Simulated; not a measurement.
# What holds solid Ga2Cl6 together

These are results of DFT PBE+D3(BJ), scalar-relativistic, plane waves, PAW, not measurements.

Plane waves to 420 eV, a k mesh through Γ of 4×4×4 on the computed 8-atom cell and Gaussian smearing (0.02 eV); no spin polarisation.

```cif
data_structure
_symmetry_space_group_name_H-M 'C2/m'
_symmetry_Int_Tables_number 12
_cell_length_a 12.0189
_cell_length_b 6.9029
_cell_length_c 7.0324
_cell_angle_alpha 90.000
_cell_angle_beta 125.624
_cell_angle_gamma 90.000
_cell_volume 474.26
loop_
_atom_site_label
_atom_site_type_symbol
_atom_site_symmetry_multiplicity
_atom_site_Wyckoff_symbol
_atom_site_fract_x
_atom_site_fract_y
_atom_site_fract_z
_atom_site_occupancy
Ga1 Ga 4 i 0.34080 0.00000 0.76654 1
Cl1 Cl 4 g 0.00000 0.73859 0.00000 1
Cl2 Cl 4 i 0.80956 0.50000 0.43403 1
Cl3 Cl 4 i 0.17592 0.00000 0.79890 1
```

The relaxed cell holds 1 Ga2Cl6 at 237.1 Å³ each. Per molecule the crystal lies 0.8302 eV below the molecule frozen in its crystal shape, and that shape lies 0.0107 eV above the relaxed free molecule.

Put the lattice energy together, estimate the enthalpy of sublimation and the cohesive energy density, and say what binds the crystal.

E_latt = −0.8302 + 0.0107 = -0.8195 eV = -79.1 kJ/mol: the molecule pays 1.3 % of its binding as strain. For rigid molecules with classical lattice modes the gas has 3 RT of translation and rotation plus RT of pV, the crystal 6 RT in its lattice modes, so ΔH_sub ≈ −E_latt − 2RT = 79.1 − 5.0 = 74.1 kJ/mol at 298 K (a solid that melts lower is measured colder, with a smaller RT term). The cohesive energy density is −E_latt per molar volume, 79.1 kJ/mol / 142.8 cm³/mol = 554 MPa, and its root, 24 MPa^½, is the solid's counterpart of a solubility parameter (the liquid's is smaller). The D3 term adds -0.823 eV between molecules, 99 % of the binding at this geometry: the functional alone binds little or not at all here. The share depends on the functional that the correction is paired with. The Kohn–Sham gap is 4.78 eV in the free molecule, 4.75 eV in the molecule frozen in its crystal shape and 4.01 eV on the crystal's mesh. From the frozen molecule to the crystal it shows a narrowing, by band width and the neighbours' field; the polarisation that lowers true ionisation gaps in solids isn't in these levels.

Quantum lattice modes, thermal expansion and changes of the internal vibrations are left out, each worth up to a few kJ/mol.

Cost: 3 runs of about 3 core-minutes in all, on Intel Xeon Platinum 8488C (Sapphire Rapids) (shared hosts).